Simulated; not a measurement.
NiSi₃P₄ (I-42m) from a database structure was relaxed with 4 functionals in a PAW code, cell and atoms free, the symmetry of the start kept (meshes: PBE 6×6×6, r2SCAN 6×6×6, PBEsol 6×6×6, LDA 6×6×6). Calculated for a static, non-magnetic cell.

The PBEsol result:
```xyz
8
Lattice="-2.5808 2.5808 5.1758 2.5808 -2.5808 5.1758 2.5808 2.5808 -5.1758" Properties=species:S:1:pos:R:3 pbc="T T T"
Si    2.5808    0.0000    2.5879
Si    0.0000    0.0000    5.1758
Si    0.0000    2.5808    2.5879
Ni    0.0000    0.0000    0.0000
P     1.3387    1.3387    3.9520
P     1.2422    1.2422   -1.2238
P    -1.3387    1.3387    6.3995
P     1.3387   -1.3387    6.3995
```

It is tetragonal, I-42m (No. 121); conventional cell a = 5.162 Å, c = 10.352 Å, 17.24 Å³ an atom. Si is surrounded by 4 P at 2.28 Å; Si is surrounded by 4 P at 2.25 Å; Ni is surrounded by 4 P at 2.14 Å; P is surrounded by 1 Ni at 2.14 Å and 3 Si at 2.25–2.28 Å.

**Question.** How does the cell change with r2SCAN?

**Answer.** a = 5.170 Å, c = 10.368 Å; the volume differs by +0.5 % from PBEsol's. Around Si lie 4 P at 2.28 Å; around Si lie 4 P at 2.26 Å; around Ni lie 4 P at 2.15 Å (further sites aren't listed).

**Question.** How does the cell change with PBE?

**Answer.** a = 5.208 Å, c = 10.439 Å; the volume differs by +2.7 % from PBEsol's. Si has 4 P at 2.30 Å; Si has 4 P at 2.27 Å; Ni has 4 P at 2.17 Å (further sites aren't listed).

**Question.** Held at the r2SCAN cell, what mean stress do LDA and PBE find, and does its sign point to their own minimum?

**Answer.** Yes. LDA -2.71 GPa, and its relaxed volume is -2.3 % from r2SCAN's; PBE +2.41 GPa, and its relaxed volume is +2.2 % from r2SCAN's. Compression counts positive, so a positive stress asks for a larger cell.

Wall-clock times with 8 atoms in the input: LDA single point, 19 s; LDA relaxation, 38 s; PBEsol relaxation, 38 s; PBE band structure, 40 s; PBE relaxation, 1.7 min; r2SCAN relaxation, 2.2 min. They ran on 4 threads of Intel Xeon at 2.5 GHz (Skylake/Cascade Lake). Launch command: `dft run input.yaml --threads 4 --pin off --max-ram 7372MiB --backend cpu --events-out ev --progress --plain --runs-dir out`. The times give a sense of scale, and aren't a controlled comparison. The hosts were shared, so the times are rough. The program was a development build.
